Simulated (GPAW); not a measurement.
# C (Fd-3m) in GPAW: settings compared, part 2 of 2

GPAW 26.7.0. Earlier steps stand in the parts before.

## (5) One-shot levels of the hybrid HSE06, LDA

Contents of run.py:

```python
import numpy as np
from ase.dft.bandgap import bandgap
from ase.io import read, write
from ase.units import GPa
from gpaw import GPAW, PW
from gpaw.hybrids import NonSelfConsistentHybridXCCalculator
from gpaw.hybrids.energy import non_self_consistent_energy

atoms = read('POSCAR')

calc = GPAW(mode=PW(600),
            xc='LDA',
            kpts={'size': (8, 8, 8), 'gamma': True},
            occupations={'name': 'fermi-dirac', 'width': 0.05},
            nbands=13,
            convergence={'density': 1e-05, 'energy': 1e-05, 'bands': 9, 'eigenstates': 1e-07},
            maxiter=150,
            txt='gpaw.txt')
atoms.calc = calc
energy = atoms.get_potential_energy()
forces = atoms.get_forces()
stress = atoms.get_stress()
calc.write('gs.gpw')
write('result.traj', atoms)
print(f'Energy: {energy:.6f} eV')
print('Forces (eV/A):')
print(forces.round(4))
print('Stress (GPa):', (stress / GPa).round(3))
print('Fermi level:', round(calc.get_fermi_level(), 4), 'eV')
print(f'Gap: {bandgap(calc)[0]:.4f} eV, direct: {bandgap(calc, direct=True)[0]:.4f} eV')

for xc in ['HSE06', 'HSE03', 'B3LYP']:
    e = non_self_consistent_energy(calc, xc).sum()
    print(f'{xc} energy on these orbitals: {e:.6f} eV')
    nsc = NonSelfConsistentHybridXCCalculator.from_dft_calculation(
        calc.dft, xc, log=f'levels-{xc}.txt')
    dft_skn, hyb_skn = nsc.calculate(calc.dft.ibzwfs, 0, 9)
    np.savetxt(f'levels-{xc}.dat', hyb_skn.reshape((-1, hyb_skn.shape[-1])), fmt='%.4f')
```

Contents of POSCAR:

```
C
1.0
    0.0000000000      1.7833700000      1.7833700000
    1.7833700000      0.0000000000      1.7833700000
    1.7833700000      1.7833700000      0.0000000000
C
2
Direct
    0.7500000000      0.7500000000      0.7500000000
    0.5000000000      0.5000000000      0.5000000000
```

Potentials or basis: the program's PAW data sets (release 1.2.1) made for this functional, pw.

Launch:

```console
> OMP_NUM_THREADS=1 python run.py
```

gpaw.txt:

```text
__  _  _
 | _ |_)|_||  |
 |__||  | ||/\| - 26.7.0

Input parameters:
  mode=PW(ecut=600.0),
  convergence={'density': 1e-05, 'energy': 1e-05, 'bands': 9, 'eigenstates': 1e-07},
  kpts=MonkhorstPack(size=(8, 8, 8), gamma=True),
  maxiter=150,
  nbands=13,
  occupations=Occupations(name='fermi-dirac', width=0.05),
  xc=XC(name='LDA')

Diagonalizing LCAO Hamiltonian
Converting LCAO to pw mode

          C
       C

Atoms  # Å, Bohr magnetons
|   | symbol |        x |        y |        z |    initial magnetic moments |
|---|--------|----------|----------|----------|-----------------------------|
| 0 |      C | 2.675055 | 2.675055 | 2.675055 | ( 0.0000,  0.0000,  0.0000) |
| 1 |      C | 1.783370 | 1.783370 | 1.783370 | ( 0.0000,  0.0000,  0.0000) |

Unit cell  # Å
| periodic |        x |        y |        z |  lengths |    angles |
|----------|----------|----------|----------|----------|-----------|
|      yes | 0.000000 | 1.783370 | 1.783370 | 2.522066 | 60.000000 |
|      yes | 1.783370 | 0.000000 | 1.783370 | 2.522066 | 60.000000 |
|      yes | 1.783370 | 1.783370 | 0.000000 | 2.522066 | 60.000000 |

Number of symmetries: 24
Symmetry operations  # r_c * U_cc + t_c -> r_c
|    | kind |            matrix            |
|----|------|------------------------------|
|  0 |  E   |  1, 0, 0,  0, 1, 0,  0, 0, 1 |
|  1 |  σ   |  1, 0, 0,  0, 0, 1,  0, 1, 0 |
|  2 |  σ   |  1, 0,-1,  0, 1,-1,  0, 0,-1 |
|  3 |  C3  |  1, 0,-1,  0, 0,-1,  0, 1,-1 |
|  4 |  C3  |  1,-1, 0,  0,-1, 1,  0,-1, 0 |
|  5 |  σ   |  1,-1, 0,  0,-1, 0,  0,-1, 1 |
|  6 |  σ   |  0, 1, 0,  1, 0, 0,  0, 0, 1 |
|  7 |  C3  |  0, 1, 0,  0, 0, 1,  1, 0, 0 |
|  8 |  C2  |  0, 1,-1,  1, 0,-1,  0, 0,-1 |
|  9 |  S4  |  0, 1,-1,  0, 0,-1,  1, 0,-1 |
| 10 |  C3  |  0, 0, 1,  1, 0, 0,  0, 1, 0 |
| 11 |  σ   |  0, 0, 1,  0, 1, 0,  1, 0, 0 |
| 12 |  S4  |  0, 0,-1,  1, 0,-1,  0, 1,-1 |
| 13 |  C3  |  0, 0,-1,  0, 1,-1,  1, 0,-1 |
| 14 |  S4  |  0,-1, 1,  1,-1, 0,  0,-1, 0 |
| 15 |  C2  |  0,-1, 1,  0,-1, 0,  1,-1, 0 |
| 16 |  C3  |  0,-1, 0,  1,-1, 0,  0,-1, 1 |
| 17 |  S4  |  0,-1, 0,  0,-1, 1,  1,-1, 0 |
| 18 |  S4  | -1, 1, 0, -1, 0, 1, -1, 0, 0 |
| 19 |  C3  | -1, 1, 0, -1, 0, 0, -1, 0, 1 |
| 20 |  C3  | -1, 0, 1, -1, 1, 0, -1, 0, 0 |
| 21 |  S4  | -1, 0, 1, -1, 0, 0, -1, 1, 0 |
| 22 |  σ   | -1, 0, 0, -1, 1, 0, -1, 0, 1 |
| 23 |  C2  | -1, 0, 0, -1, 0, 1, -1, 1, 0 |

BZ-sampling:
  Number of BZ points: 512
  Number of IBZ points: 29

  Monkhorst-Pack size: [8, 8, 8]
  Monkhorst-Pack shift: [0.0625, 0.0625, 0.0625]

K-points  # in reciprocal-cell coordinates
|     |                                coordinates |     weight |
|-----|--------------------------------------------|------------|
|   0 | (  0.00000000,   0.00000000,   0.00000000) | 0.00195312 |
|   1 | (  0.12500000,   0.12500000,   0.00000000) | 0.01171875 |
|   2 | (  0.12500000,   0.12500000,   0.12500000) | 0.01562500 |
|   3 | (  0.25000000,   0.12500000,   0.12500000) | 0.02343750 |
|   4 | (  0.25000000,   0.25000000,   0.00000000) | 0.01171875 |
|   5 | (  0.25000000,   0.25000000,   0.12500000) | 0.04687500 |
|   6 | (  0.25000000,   0.25000000,   0.25000000) | 0.01562500 |
|   7 | (  0.37500000,   0.25000000,  -0.37500000) | 0.04687500 |
|   8 | (  0.37500000,   0.25000000,   0.12500000) | 0.04687500 |
|   9 | (  0.37500000,   0.25000000,   0.25000000) | 0.04687500 |
| ... |                                            |            |
|  28 | (  0.50000000,   0.50000000,   0.50000000) | 0.00781250 |

Plane wave coefficients: 391
Cutoff: 600.0 eV

Spin-components: 1 (collinear spins)
Bands:           13
Projectors:      10
Spin-degeneracy: 2
Datatype:        complex128

Parallelization:
  kpt:    1
  domain: 1
  band:   1

Density:
  Valence electrons: 8.0
  Components: 1
  Grid points: [15 15 15]
  Charge: 0.0  # |e|

Potential:
  Grid points: [15 15 15]

species:
  C:
    name:    Carbon
    Z:       6.0
    valence: 4
    core:    2
    charge:  0.0  # [|e|]
    compensation charges:
      type: gauss
      rc: 0.20  # [Å]
      lmax: 2
    cutoffs:
      filter: 1.14  # [Å]
      core: 1.14  # [Å]
    projectors
    | kind |    occ | energy [eV] | rcut [Å] |
    |------|--------|-------------|----------|
    |   2s |  2.000 |     -13.639 |    0.635 |
    |   2p |  2.000 |      -5.414 |    0.635 |
    |    s |        |      13.573 |    0.635 |
    |    p |        |      21.797 |    0.635 |
    |    d |        |       0.000 |    0.635 |

    Using partial waves for C as LCAO basis

Reference energy: -2037.605076  # eV

eigensolver:
  PPCG
  Converge bands: 9
  niter=2

density mixing:
  MSR1-Mixer
  Pratt-step length: 0.05
  Maximum mixing coefficient: 0.75
  Old densities: 10
  SVD Regularization: 0.005
  Good broyden scale: 1.0
  Trust region scale: 1.0
  Backstep threshold: 4.0
  History deletion threshold: 6.0
  Fourier metric: weight=20.0, sigma=0.015

occupation numbers:
  Fermi-Dirac:
    width: 0.0500  # eV

poisson solver:
  ecut: 4800.0  # eV

xc functional:
  name: None

convergence criteria:
- Maximum integral of absolute [dens]ity change: 1e-05 electrons / valence electron
- Maximum [total energy] change in last 3 cyles: 1e-05 eV / valence electron
- Maximum integral of absolute [eigenst]ate change: 1e-07 eV^2 / valence electron
maximum number of iterations: 150

SCF iterations
|iter     | |      energy | eigst |  dens |
|---------|-|-------------|-------|-------|
|iter:   1| |  -20.905826 | +1.90 |       |
|iter:   2| |  -20.819646 | +0.22 | -0.79 |
|iter:   3| |  -20.269518 | -1.11 | -0.82 |
|iter:   4| |  -20.259452 | -2.46 | -1.50 |
|iter:   5| |  -20.259831 | -4.06 | -2.23 |
|iter:   6| |  -20.259836 | -6.34 | -3.43 |
|iter:   7| |  -20.259836c| -6.99 | -4.08 |
|iter:   8| |  -20.259836c| -8.11c| -5.80c|

Converged in 8 steps
Energy contributions relative to reference atoms: (reference = -2037.605076)

Energy contributions:
  Kinetic:          17.023858
  Coulomb:         -15.981192
  Zero:              0.035888
  External:          0.000000
  Xc:              -21.338390
  Entropy:          -0.000000
  Spinorbit:         0.000000
  ----------------------------
  Free energy:     -20.259836
  Extrapolated:    -20.259836

dipole moment: (2.143348, 2.143348, 2.143348)  # |e|*Ang

Fermi level: 13.579
Eigenvalues  # (at kpt = [0.000, 0.000, 0.000])
| band index |      eig [eV] | occ [0-2] |
|------------|---------------|-----------|
|          0 |        -9.517 |     2.000 |
|          1 |        11.807 |     2.000 |
|          2 |        11.807 |     2.000 |
|          3 |        11.807 |     2.000 |
|          4 |        17.354 |     0.000 |
|          5 |        17.354 |     0.000 |
|          6 |        17.354 |     0.000 |
|          7 |        25.359 |     0.000 |
|          8 |        30.828 |     0.000 |
|          9 |        38.422 |     0.000 |
|         10 |        38.732 |     0.000 |
|         11 |        39.121 |     0.000 |
|         12 |        39.121 |     0.000 |

Gap: 4.101 eV
Transition (v -> c):
  (s=0, k=0, n=3, [0.00, 0.00, 0.00]) -> (s=0, k=12, n=4, [0.38, 0.38, 0.00])
Direct/indirect transitions are different
Direct gap: 5.548 eV
Transition at: (s=0, k=0, n=3, [0.00, 0.00, 0.00])

Forces  # eV/Ang
|        x |       y |       z |
|----------|---------|---------|
| -0.00000 | 0.00000 | 0.00000 |  # C    0
| -0.00000 | 0.00000 | 0.00000 |  # C    1

Stress tensor  # eV/Ang^3
|         x |         y |         z |
|-----------|-----------|-----------|
|  0.079246 | -0.000000 |  0.000000 |
| -0.000000 |  0.079246 | -0.000000 |
|  0.000000 | -0.000000 |  0.079246 |

# Writing to gs.gpw (mode='')
```

What came out:

```
Free energy                            : -20.2598 eV
Pressure                               : -12.7 GPa
Band gap on the k mesh                 : 4.10 eV, indirect (least direct gap 5.55 eV)
Band gap of the one-shot hybrid        : 5.30 eV
Direct band gap of the one-shot hybrid : 6.95 eV
```

Band gaps from one-shot exact exchange on these states (eV): hse06 5.30, hse03 5.36, b3lyp 5.99

Caveat: the k mesh is coarse; the cutoff is short for stress and forces, so pressures can be off by a GPa or more; energy and the plain gap are those of the semilocal run; the hybrids' values are one shot on its orbitals and mesh. A k mesh can miss the band edges.

## (6) Equation of state, revPBE+D3

Contents of run.py:

```python
import spglib
from ase import Atoms
from ase.calculators.mixing import SumCalculator
from ase.eos import EquationOfState
from ase.io import Trajectory, read
from ase.units import GPa
from dftd3.ase import DFTD3
from gpaw import GPAW, PW

atoms = read('C.cif')
cell, positions, numbers = spglib.find_primitive(
    (atoms.cell[:], atoms.get_scaled_positions(), atoms.numbers), symprec=1e-4)
atoms = Atoms(numbers, cell=cell, scaled_positions=positions, pbc=True)

traj = Trajectory('eos.traj', 'w')
volumes, energies = [], []
for x in [0.94, 0.96, 0.98, 1.0, 1.02, 1.04, 1.06]:
    a = atoms.copy()
    a.set_cell(atoms.cell * x**(1 / 3), scale_atoms=True)
    calc = GPAW(mode=PW(800),
                xc='revPBE',
                kpts={'size': (10, 10, 10), 'gamma': True},
                occupations={'name': 'fermi-dirac', 'width': 0.05},
                nbands=11,
                convergence={'density': 1e-05, 'energy': 1e-05},
                maxiter=150,
                txt=f'eos-{x:.2f}.txt')
    a.calc = SumCalculator([calc, DFTD3(method='revpbe', damping='d3zero')])
    energies.append(a.get_potential_energy())
    volumes.append(a.get_volume())
    p = -a.get_stress()[:3].mean() / GPa
    calc.write(f'eos-{x:.2f}.gpw')
    traj.write(a)
    print(f'{x:.2f} {volumes[-1]:10.4f} A^3 {energies[-1]:14.6f} eV {p:9.3f} GPa', flush=True)

v0, e0, B = EquationOfState(volumes, energies, eos='birchmurnaghan').fit()
print(f'V0 = {v0:.4f} A^3, E0 = {e0:.6f} eV, B0 = {B / GPa:.2f} GPa')
```

Contents of C.cif:

```cif
data_C
_cell_length_a 3.56674000
_cell_length_b 3.56674000
_cell_length_c 3.56674000
_cell_angle_alpha 90.00000000
_cell_angle_beta 90.00000000
_cell_angle_gamma 90.00000000
_space_group_name_H-M_alt 'Fd-3m'
_space_group_name_Hall 'F 4d 2 3 -1d'
_space_group_IT_number 227
loop_
_space_group_symop_operation_xyz
'x,y,z'
'-y+1/4,x+1/4,z+1/4'
'-x,-y+1/2,z+1/2'
'y+3/4,-x+1/4,z+3/4'
'x,-y,-z'
'-y+1/4,-x+3/4,-z+3/4'
'-x,y+1/2,-z+1/2'
'y+3/4,x+3/4,-z+1/4'
'z,x,y'
'z+1/4,-y+1/4,x+1/4'
'z+1/2,-x,-y+1/2'
'z+3/4,y+3/4,-x+1/4'
'-z,x,-y'
'-z+3/4,-y+1/4,-x+3/4'
'-z+1/2,-x,y+1/2'
'-z+1/4,y+3/4,x+3/4'
'y,z,x'
'x+1/4,z+1/4,-y+1/4'
'-y+1/2,z+1/2,-x'
'-x+1/4,z+3/4,y+3/4'
'-y,-z,x'
'-x+3/4,-z+3/4,-y+1/4'
'y+1/2,-z+1/2,-x'
'x+3/4,-z+1/4,y+3/4'
'-x+1/4,-y+1/4,-z+1/4'
'y,-x,-z'
'x+1/4,y+3/4,-z+3/4'
'-y+1/2,x,-z+1/2'
'-x+1/4,y+1/4,z+1/4'
'y,x+1/2,z+1/2'
'x+1/4,-y+3/4,z+3/4'
'-y+1/2,-x+1/2,z'
'-z+1/4,-x+1/4,-y+1/4'
'-z,y,-x'
'-z+3/4,x+1/4,y+3/4'
'-z+1/2,-y+1/2,x'
'z+1/4,-x+1/4,y+1/4'
'z+1/2,y,x+1/2'
'z+3/4,x+1/4,-y+3/4'
'z,-y+1/2,-x+1/2'
'-y+1/4,-z+1/4,-x+1/4'
[... 89 lines left out ...]
'-z+1/4,x+1/4,y+1/4'
'-z,-y+1/2,x+1/2'
'z+3/4,-x+1/4,y+3/4'
'z,y,x'
'z+1/4,x+1/4,-y+1/4'
'z+1/2,-y+1/2,-x'
'-y+3/4,-z+1/4,-x+3/4'
'-x+1/2,-z,y+1/2'
'y+1/4,-z+3/4,x+3/4'
'x+1/2,-z+1/2,-y'
'y+3/4,z+1/4,-x+3/4'
'x,z+1/2,y+1/2'
'-y+1/4,z+3/4,x+3/4'
'-x,z,-y'
'x+1/2,y+1/2,z'
'-y+3/4,x+3/4,z+1/4'
'-x+1/2,-y,z+1/2'
'y+1/4,-x+3/4,z+3/4'
'x+1/2,-y+1/2,-z'
'-y+3/4,-x+1/4,-z+3/4'
'-x+1/2,y,-z+1/2'
'y+1/4,x+1/4,-z+1/4'
'z+1/2,x+1/2,y'
'z+3/4,-y+3/4,x+1/4'
'z,-x+1/2,-y+1/2'
'z+1/4,y+1/4,-x+1/4'
'-z+1/2,x+1/2,-y'
'-z+1/4,-y+3/4,-x+3/4'
'-z,-x+1/2,y+1/2'
'-z+3/4,y+1/4,x+3/4'
'y+1/2,z+1/2,x'
'x+3/4,z+3/4,-y+1/4'
'-y,z,-x'
'-x+3/4,z+1/4,y+3/4'
'-y+1/2,-z+1/2,x'
'-x+1/4,-z+1/4,-y+1/4'
'y,-z,-x'
'x+1/4,-z+3/4,y+3/4'
'-x+3/4,-y+3/4,-z+1/4'
'y+1/2,-x+1/2,-z'
'x+3/4,y+1/4,-z+3/4'
'-y,x+1/2,-z+1/2'
'-x+3/4,y+3/4,z+1/4'
'y+1/2,x,z+1/2'
'x+3/4,-y+1/4,z+3/4'
'-y,-x,z'
'-z+3/4,-x+3/4,-y+1/4'
'-z+1/2,y+1/2,-x'
'-z+1/4,x+3/4,y+3/4'
'-z,-y,x'
'z+3/4,-x+3/4,y+1/4'
'z,y+1/2,x+1/2'
'z+1/4,x+3/4,-y+3/4'
'z+1/2,-y,-x+1/2'
'-y+3/4,-z+3/4,-x+1/4'
'-x+1/2,-z+1/2,y'
'y+1/4,-z+1/4,x+1/4'
'x+1/2,-z,-y+1/2'
'y+3/4,z+3/4,-x+1/4'
'x,z,y'
'-y+1/4,z+1/4,x+1/4'
'-x,z+1/2,-y+1/2'
loop_
_atom_site_label
_atom_site_type_symbol
_atom_site_symmetry_multiplicity
_atom_site_Wyckoff_symbol
_atom_site_fract_x
_atom_site_fract_y
_atom_site_fract_z
_atom_site_occupancy
C1 C 8 a 0.2500000000 0.2500000000 0.2500000000 1
```

Potentials or basis: the program's PAW data sets (release 1.2.1) made for this functional, pw.

Launch:

```console
> OMP_NUM_THREADS=1 python run.py
```

The run converged. Its results:

```
Equilibrium volume                      : 5.71 Å³/atom
Bulk modulus                            : 423 GPa
Pressure derivative of the bulk modulus : 3.7
```

Energy against volume, from the lowest point:
| volume (Å³/atom) | energy (meV/atom) |
| --- | --- |
| 5.332 | 36.02 |
| 5.445 | 16.81 |
| 5.558 | 5.05 |
| 5.672 | 0.00 |
| 5.785 | 1.07 |
| 5.899 | 7.78 |
| 6.012 | 19.54 |

## (7) Overview

```csv
task,level,potentials or basis,k mesh,cutoff (eV),hybrids on these orbitals,oneshot functional,V0 of scaled cells (Å³/atom),B0 (GPa)
equation of state,MS2,"GPAW PAW data sets (gpaw-data 1.2.1), pw",10 × 10 × 10,800,-,-,-,-
equation of state,PBEsol+D4,"PAW data sets generated in the run's folder for this functional, pw",10 × 10 × 10,800,-,-,5.58,457
equation of state,vdW-DF-cx,"GPAW PAW data sets (gpaw-data 1.2.1), pw",10 × 10 × 10,800,-,-,5.68,440
one-shot levels of the hybrid HSE06,LDA,"the program's PAW data sets (release 1.2.1) made for this functional, pw",8 × 8 × 8,600,"["HSE06", "HSE03", "B3LYP"]",HSE06,-,-
equation of state,revPBE+D3,"the program's PAW data sets (release 1.2.1) made for this functional, pw",10 × 10 × 10,800,-,-,5.71,423
```

Alike in all rows: no spin polarisation; cell as given; smearing fermi-dirac 0.05 eV.

Caveats: the PAW data sets were made with another functional, which shifts forces and pressure a little (some runs); the cutoff is short for stress and forces, so pressures can be off by a GPa or more (some runs); energy and the plain gap are those of the semilocal run (some runs); the hybrids' values are one shot on its orbitals and mesh (some runs).

Total energies depend on the potentials used, so only differences within one code and one set of settings carry meaning.

## (8) Against experiment

Step 3. A measured bulk modulus of C is 444.8 GPa (quoted in “Equation of state of cubic boron nitride at high pressures and temperatures”, 2007, arxiv:cond-mat/0702656); the calculated 457 GPa misses it by +2.7 %. 3 values of this kind are on record (442 to 444.8 GPa); this one was drawn at random among those near their median, those with a stated uncertainty first. The fit is for a static lattice scaled at fixed shape and fixed fractional positions. The cell as given is a measured one (5.67 Å³/atom); PBEsol+D4 puts the equilibrium volume -1.7 % from it, thermal expansion not counted.

Step 4. Measured bulk modulus of C: 442 GPa (quoted in “Equation of state of cubic boron nitride at high pressures and temperatures”, 2007, arxiv:cond-mat/0702656). This calculation gives 440 GPa (-0.5 %). 3 values of this kind are on record (442 to 444.8 GPa); this one was drawn at random among those near their median, those with a stated uncertainty first. The fit is for a static lattice scaled at fixed shape and fixed fractional positions. The cell as given is a measured one (5.67 Å³/atom); vdW-DF-cx puts the equilibrium volume +0.1 % from it, thermal expansion not counted.

Step 6. Measured bulk modulus of C: 442 GPa (quoted in “Equation of state of cubic boron nitride at high pressures and temperatures”, 2007, arxiv:cond-mat/0702656). This calculation gives 423 GPa (-4.2 %). 3 values of this kind are on record (442 to 444.8 GPa); this one was drawn at random among those near their median, those with a stated uncertainty first. The fit is for a static lattice scaled at fixed shape and fixed fractional positions. The cell as given is a measured one (5.67 Å³/atom); revPBE+D3 puts the equilibrium volume +0.6 % from it, thermal expansion not counted.
